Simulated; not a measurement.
SiGe: random displacements

All numbers below come from an electronic-structure code, DFT r2SCAN, scalar-relativistic, plane waves, PAW. Cutoff 500 eV, Γ-centred 12×12×4 k-points, Gaussian smearing of 0.05 eV. No spin polarisation. Energies are free energies at this smearing, counted from the undisturbed cell; pressure is positive in compression.

Reference structure (as given, not relaxed at this level, and it needn't be the usual structure):

```
CELL_PARAMETERS angstrom
3.90445 0.00000 0.00000
-1.95223 3.38135 0.00000
0.00000 0.00000 6.45078
ATOMIC_POSITIONS crystal
Si 0.66667 0.33333 0.87461
Si 0.33333 0.66667 0.37461
Ge 0.66667 0.33333 0.50039
Ge 0.33333 0.66667 0.00039
```

The atoms are displaced (Å, in the unstrained cell):

| atom | ux | uy | uz |
| --- | --- | --- | --- |
| Si1 | 0.224 | -0.369 | -0.156 |
| Si2 | 0.152 | 0.060 | 0.109 |
| Ge3 | -0.049 | 0.425 | 0.006 |
| Ge4 | -0.328 | -0.117 | 0.040 |

Strain (Voigt, engineering shear): (0.0151, -0.0030, 0.0558, 0.0959, -0.0369, -0.1289).

What are the energy change, the stress and the forces?

ΔE = 726.6 meV/atom; stress (xx, yy, zz, yz, xz, xy; compression positive) (10.29, 7.21, -5.11, -4.64, 3.84, 3.48) GPa.
```tsv
atom	Fx (eV/Å)	Fy	Fz
Si1	-1.58	0.88	-1.32
Si2	-3.51	2.63	-2.32
Ge3	3.32	-3.24	1.45
Ge4	1.77	-0.27	2.19
```

Cost: 1 run of about 4.1 core-minutes, on Intel Xeon Processor @ 2.50GHz (Skylake/Cascade Lake) (shared hosts).